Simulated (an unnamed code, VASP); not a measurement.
MgO2: VASP and the unnamed code over several settings

```
Mg O
1.0
     4.82861    0.00000    0.00000
     0.00000    4.82861    0.00000
     0.00000    0.00000    4.82861
Mg O
4 8
Direct
  0.00000 0.00000 0.00000
  0.50000 0.00000 0.50000
  0.50000 0.50000 0.00000
  0.00000 0.50000 0.50000
  0.58942 0.91058 0.08942
  0.91058 0.08942 0.58942
  0.08942 0.58942 0.91058
  0.41058 0.41058 0.41058
  0.58942 0.58942 0.58942
  0.91058 0.41058 0.08942
  0.08942 0.91058 0.41058
  0.41058 0.08942 0.91058
```

The cell is a database's computed one.

Single points on this cell with VASP 6.6.1 and the unnamed code. Each row is one pair of runs. Alike in all rows: spin: off; k mesh: 6 × 6 × 6; VASP's potentials, cutoff: VASP PAW PBE potentials, release 64 (Mg, O), 520 eV; the unnamed code's potentials, cutoff: unnamed-code PAW, 420 eV.

```tsv
level	smearing	gap on the k mesh at the Fermi level (eV), VASP	gap on the k mesh at the Fermi level (eV), the unnamed code	least direct gap on the mesh (eV), VASP	least direct gap on the mesh (eV), the unnamed code	pressure (GPa), VASP	pressure (GPa), the unnamed code
PBE	gaussian, width 0.011 eV	3.95	3.98	4.08	4.11	5.3	5.6
PBE	gaussian, width 0.012 eV	3.95	3.98	4.08	4.11	5.3	5.6
PBE	gaussian, width 0.014 eV	3.95	3.98	4.08	4.11	5.3	5.6
PBE	gaussian, width 0.013 eV	3.95	3.98	4.08	4.11	5.3	5.6
PBE	gaussian, width 0.015 eV	3.95	3.98	4.08	4.11	5.3	5.6
```

Gap on the k mesh at the fermi level (eV): the two programs differ by at most 0.029; least direct gap on the mesh (eV): the two programs differ by at most 0.029; pressure (GPa): the two programs differ by at most 0.29.

Caveats: the pressure holds a Pulay correction of +0.9 GPa for the finite cutoff (unnamed code).

Wall times: PBE single point in the unnamed code (5 runs), 0.68 to 4.1 s each on 4 threads. They ran on various AMD EPYC, Arm Neoverse and Intel Xeon processors. The hosts were shared, and the unnamed code was a development build.
